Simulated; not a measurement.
**MgNi3C: do energies and stresses tell the same story?**

The calculation used DFT PBEsol, scalar-relativistic, plane waves, PAW.

Cutoff 420 eV; k points 10×10×10 on the computed 5-atom cell (Γ-centred); Gaussian smearing, width 0.10 eV; no spin polarisation.

Relaxed cell: Pm-3m, a = 3.772 Å, b = 3.772 Å, c = 3.772 Å, α = 90.00°, β = 90.00°, γ = 90.00°, 5 atoms in the primitive cell. Whether it is the stable form of this composition wasn't checked.

Energies at zero smearing and pressures from the stress tensor, at volumes with shape and atoms relaxed:
```csv
V (Å³/atom),E − E(first) (meV/atom),P (GPa)
10.091,0.00,13.63
10.413,-19.71,6.25
10.735,-25.74,-0.02
11.057,-20.17,-5.35
11.379,-4.71,-9.88
```

Problem. Check P = −dE/dV between neighbouring volumes, and get the bulk modulus from the pressures alone.

Solution. With 1 eV/Å³ = 160.2 GPa:
```
middle V (Å³/atom)  −ΔE/ΔV (GPa) mean P (GPa)
            10.252         9.807         9.940
            10.574         2.998         3.114
            10.896        -2.773        -2.685
            11.218        -7.691        -7.612
```

The two differ by 0.13 GPa at most. The mean of two end pressures misses the average over a step by about ΔV² P″/12, up to 0.10 GPa here; with that taken off 0.03 GPa remains. The stress is the derivative of the free energy, not of the energy at zero smearing, and with free energies 0.01 GPa remains. Around V = 10.735 Å³/atom, the two neighbours give B = −V ΔP/ΔV = 10.735 × 11.60 / 0.644 = 193.3 GPa, against B0 = 192.4 GPa from the Birch–Murnaghan fit of the energies.

A ferromagnetic start lost its moments in a first run, so spin was left out; other magnetic orders weren't tried.

Cost: 6 runs of about 2.2 core-minutes in all, on Arm Neoverse V2 (shared hosts).